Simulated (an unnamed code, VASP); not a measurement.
**One calculation of YN, two programs**

The input POSCAR:

```
YN
1.0
    0.0000000000      2.6479930000      2.6479930000
    2.6479930000      0.0000000000      2.6479930000
    2.6479930000      2.6479930000      0.0000000000
Y N
1 1
Direct
    0.0000000000      0.0000000000      0.0000000000
    0.7500000000      0.7500000000      0.7500000000
```

The input INCAR.step1:

```
PREC = Accurate ; ENCUT = 520
ISMEAR = 0 ; SIGMA = 0.1
LREAL = False ; LASPH = True
NELM = 100 ; NBANDS = 15
GGA = PE ; ALGO = Normal
EDIFF = 1E-4 ; LWAVE = True
LCHARG = False
```

Contents of INCAR.step2:

```
PREC = Accurate ; ENCUT = 520
EDIFF = 1E-6 ; ISMEAR = 0
SIGMA = 0.1 ; LREAL = False
LASPH = True ; NELM = 100
ALGO = Normal ; ISIF = 2
LWAVE = False ; LCHARG = False
METAGGA = R2SCAN ; LMIXTAU = True
NBANDS = 15 ; ISTART = 1
```

The input KPOINTS:

```
regular mesh
0
Gamma
  6 6 6
```

Input for the unnamed code:

```yaml
crystal:
  lattice:
    - [0.0, 2.647993, 2.647993]
    - [2.647993, 0.0, 2.647993]
    - [2.647993, 2.647993, 0.0]
  atoms:
    - { symbol: "Y", position: [0.0, 0.0, 0.0] }
    - { symbol: "N", position: [0.75, 0.75, 0.75] }
basis:
  ecutwfc: 500
kpoints:
  mp_grid: { grid: [6, 6, 6] }
hamiltonian:
  xc: r2scan
scf:
  occupations: { method: gaussian, width: 0.1 }
output:
  forces: true
  stress: true
  eigenvalues: true
```

The cell comes from a database or a generator and needn't be the stable form of this composition.

Alike in both runs: task single point; functional r2SCAN; k mesh 6 × 6 × 6; occupations gaussian, width 0.1 eV; no spin polarisation.

```csv
,VASP,unnamed code
version,VASP 6.6.1,unnamed code
potentials or method,"VASP PAW PBE potentials, release 64 (Y_sv, N)","scalar-relativistic, plane waves, PAW"
plane-wave cutoff (eV),520,500
valence electrons in the cell,16,16
```

```csv
,VASP,unnamed code,unnamed code less VASP
gap on the k mesh at the Fermi level (eV),2.48,2.47,-0.007
least direct gap on the mesh (eV),2.60,2.60,+0.006
pressure (GPa),-2.0,-1.9,+0.11
```

Caveats: the PAW data sets were made with another functional, which shifts forces and pressure a little (VASP). r2SCAN opens gaps a little over a GGA but as a rule still falls short of measured ones. A k mesh can miss the band edges.

How long it took:

|  | unnamed code | VASP |
| --- | --- | --- |
| wall time | 1.2 s | not given |
| run on | 1 thread | 1 core |
| processor | not recorded | Intel Xeon Platinum 8259CL (Skylake/Cascade Lake) |
| launch command | `dft run input.yaml --threads 1 --pin off --max-ram 1228MiB --backend cpu --events-out ev --progress --plain --runs-dir out` | `mpirun -np 1 vasp_std > vasp.out` |

Each run was timed once on a host shared with other jobs, which can slow it. A run may also have computed things that aren't shown. The unnamed code was a development build. These times show the scale of the cost.
